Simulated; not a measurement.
Ideal shear of a crystal plane in Ta2C

Computed with an electronic-structure code, DFT PBEsol, scalar-relativistic, plane waves, PAW. The runs took a 420 eV cutoff, a Γ-centred 17×17×5 mesh and Gaussian smearing (0.15 eV). Spin–orbit coupling is left out, which can shift energies with elements as heavy as these. No spin polarisation. Energies are free energies at this smearing, counted from the undisturbed cell; pressure is positive in compression.

Zero of the scan (relaxed at this level):

```xyz
6
Lattice="-1.5477 -2.6806 0.0000 1.5477 -2.6806 0.0000 0.0000 0.0000 9.8422" Properties=species:S:1:pos:R:3 pbc="T T T"
Ta    0.0000   -3.5741    8.6260
Ta    0.0000   -3.5741    3.7050
Ta    0.0000   -1.7871    1.2161
Ta    0.0000   -1.7871    6.1372
C     0.0000    0.0000    7.3816
C     0.0000    0.0000    2.4605
```

The cut lies on the cell's a–b face, a (0 0 1) plane (indices in the standard cell, whose axes needn't be the Cartesian ones shown) of area 8.30 Å², between layers 2.43 Å apart. Vector c is tilted by f times 1·a + 1·b (length 5.361 Å) with the atoms' Cartesian places fixed: one unrelaxed fault a cell. The traction is dγ/du, the slope of γ against the slip u in Å.

```
     f  γ (mJ/m²) traction (GPa)
0.0000          0             0.0
0.0833        405            19.1
0.1667       1712            38.1
0.2500       3500            35.9
0.3333       4370             0.1
0.4167       3524           -34.0
0.5000       1914           -31.7
0.5833        993            -9.2
0.6667        894             0.0
0.7500        726            -6.3
0.8333        453            -5.6
0.9167        206            -5.9
```

Q: Read off the first barrier and the stress needed to climb it, and compare with Frenkel's sinusoid.

A: The first sampled maximum lies at f = 0.333, a slip of 1.79 Å, with γ ≈ 4370 mJ/m², which stands in for the unstable fault energy γ_us, and the steepest sampled slope before it is 38.1 GPa. A sinusoid γ = γ_us sin²(πu/λ) with its maximum there has λ = 3.57 Å and a largest slope πγ_us/λ = 38.4 GPa (1 mJ/m² per Å = 0.01 GPa). The stand-in is too high: a rotation axis of order three or more passes through this point, so the curvature is the same in every direction of the plane and the point is a peak of the γ-surface, which slip goes round.

Q: Is there a metastable fault on this line?

A: Apart from points where γ returns to about zero, no local minimum shows among the samples, so at this sampling the line offers no fault for a dislocation to split on; a fault can still lie off the line.

The cut is rigid; relaxing the faces lowers these energies and usually the stresses.

In a metal these slopes depend on the k mesh and the smearing.

Cost: 12 runs of about 10 core-minutes in all, on Intel Xeon Platinum 8259CL (Skylake/Cascade Lake) (shared hosts).